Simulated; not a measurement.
# CrB2 under changes of volume

One of the cells (7.817 Å³/atom); the others are scaled copies at fixed shape and fractional positions:

```
Cr B
1.0
     2.97000    0.00000    0.00000
    -1.48500    2.57210    0.00000
     0.00000    0.00000    3.07000
Cr B
1 2
Direct
  0.00000 0.00000 0.00000
  0.66667 0.33333 0.50000
  0.33333 0.66667 0.50000
```

```yaml
Program: an electronic-structure code
Functional: r2SCAN
Potentials_or_basis: built-in PAW
Cutoff: "500 eV (not typed: the program's choice for these potentials)"
k_mesh: 10 × 10 × 9
Occupations: fermi-dirac, width 0.05 eV
Spin: collinear spin, ferromagnetic start
Starting_moments: "[3.0, 0.0, 0.0] μB"
```

| volume (Å³/atom) | energy over the lowest point (meV/atom) | pressure (GPa) | moment (μB per cell) |
| --- | --- | --- | --- |
| 7.348 | 27.72 | 18.5 | 1.88 |
| 7.505 | 12.97 | 11.9 | 1.91 |
| 7.661 | 4.01 | 6.4 | 1.97 |
| 7.817 | 0.00 | 1.4 | 2.02 |
| 7.974 | ? | ? | ? |
| 8.130 | 6.09 | -7.7 | 2.10 |
| 8.286 | 15.59 | -11.8 | 2.13 |

What does the run at 7.974 Å³/atom give?

Energy over the lowest point 0.80 meV/atom; pressure -3.4 GPa; moment 2.07 μB per cell.

Worked out: A Birch-Murnaghan fit of order 3 (a polynomial in V^(-2/3)) to the other rows has its minimum at 7.87 Å³/atom with B0 = V·E''(V) = 242 GPa (rough, since the energies scatter) at fixed shape and positions, which overstates the stiffness. It gives 0.82 meV/atom at 7.974 Å³/atom, against the run's 0.80, and -dE/dV = -3.2 GPa, against -3.4. A parabola through the other rows of the moment, of slope 0.261 μB per Å³/atom there, gives 2.06 μB, against the run's 2.07.

Energies are extrapolated to zero smearing.

Caveats: the magnetic or orbital state may not be the lowest; a cell with one magnetic atom can't hold antiferromagnetic order, which such compounds often take; the PAW data sets come from PBE, with cores solved anew for the run's functional, which leaves a small shift of forces and pressure.

Timing: 7 timed runs behind this (r2SCAN single point; inputs of 3 atoms) took 7.1 to 10 s of wall time each (median 8.1 s), on 2 threads of Intel Xeon at 2.7 GHz. Launch command: `dft run input.yaml --threads 2 --pin off --max-ram 5632MiB --backend cpu --events-out ev --progress --plain --runs-dir out`. The hosts were shared with other jobs. The program was a development build.
